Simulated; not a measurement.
NaHg2: course of a relaxation

Theory: DFT PBEsol, scalar-relativistic, plane waves, PAW. Settings: 420 eV cutoff, 12×12×14 k-mesh, Gaussian smearing of 0.10 eV, no spin polarisation.

What was changed: relaxed at -3 GPa.

Spin–orbit coupling is left out, which can shift energies with elements as heavy as these.

Command:

```bash
dft run input.yaml --threads 1 --pin off --max-ram 2560MiB --backend cpu --events-out ev --progress --plain --runs-dir out
```

Input:

```yaml
crystal:
  lattice:
    - [5.1001669375, 0.0, 0.0]
    - [-2.5500834687, 4.4168741314, 0.0]
    - [0.0, 0.0, 3.1866845248]
  atoms:
    - { symbol: Na, position: [0.0, 0.0, 0.0] }
    - { symbol: Hg, position: [0.3333333333, 0.6666666667, 0.5] }
    - { symbol: Hg, position: [0.6666666667, 0.3333333333, 0.5] }
basis:
  ecutwfc: 420
kpoints:
  mp_grid: { grid: [12, 12, 14] }
hamiltonian:
  xc: pbesol
scf:
  occupations: { method: gaussian, width: 0.1 }
output:
  forces: true
  stress: true
  eigenvalues: true
relax:
  adjacent_minimum: "off"
  f_tol: 0.008
  max_steps: 50
  cell: { stress_tol: 0.08, p_target: -3.0 }
```

F is the free energy. Steps run on the plane waves of an earlier cell, but the last one, and at times one on the way, on a freshly chosen basis, so a repeated geometry can differ a little in energy. The relaxation lowers the enthalpy F + PV at the target pressure, so F itself can rise.

Steps:

```tsv
step	F − F(1) (eV)	largest force component (eV/Å)	V (Å³/atom)	P (GPa)
1	0.0000	0.000	23.929	-0.91
2	0.0336	0.000	25.134	-1.99
3	0.0918	0.000	26.457	-2.78
4	0.1166	0.000	26.933	-2.97
5	0.1337	0.000	27.257	-3.03
6	0.1396	0.000	27.368	-3.03
7	0.1375	0.000	27.368	-3.00
8	0.1436	0.000	27.481	-2.99
9	0.1478	0.000	27.556	-2.99
10	0.1477	0.000	27.556	-2.99
```

Relaxed structure:

```cif
data_structure
_symmetry_space_group_name_H-M 'P 1'
_symmetry_Int_Tables_number 1
_cell_length_a 5.2077
_cell_length_b 5.2077
_cell_length_c 3.5197
_cell_angle_alpha 90.000
_cell_angle_beta 90.000
_cell_angle_gamma 120.000
_cell_volume 82.67
loop_
_atom_site_label
_atom_site_type_symbol
_atom_site_fract_x
_atom_site_fract_y
_atom_site_fract_z
_atom_site_occupancy
Na1 Na 0.00000 0.00000 0.00000 1
Hg1 Hg 0.33333 0.66667 0.50000 1
Hg2 Hg 0.66667 0.33333 0.50000 1
```

Symmetry: P6/mmm, No. 191, hexagonal system. Conventional cell: a = 5.208 Å, b = 5.208 Å, c = 3.520 Å, α = 90.00°, β = 90.00°, γ = 120.00°. Around Na (site symmetry 6/mmm) lie 12 Hg at 3.48 Å and 2 Na at 3.52 Å. Hg (site symmetry -6m2) has 3 Hg at 3.01 Å as nearest neighbours.

The run converged. The run took 2.1 min on 1 thread of Arm Neoverse V2 (shared host), peak memory 0.54 GiB.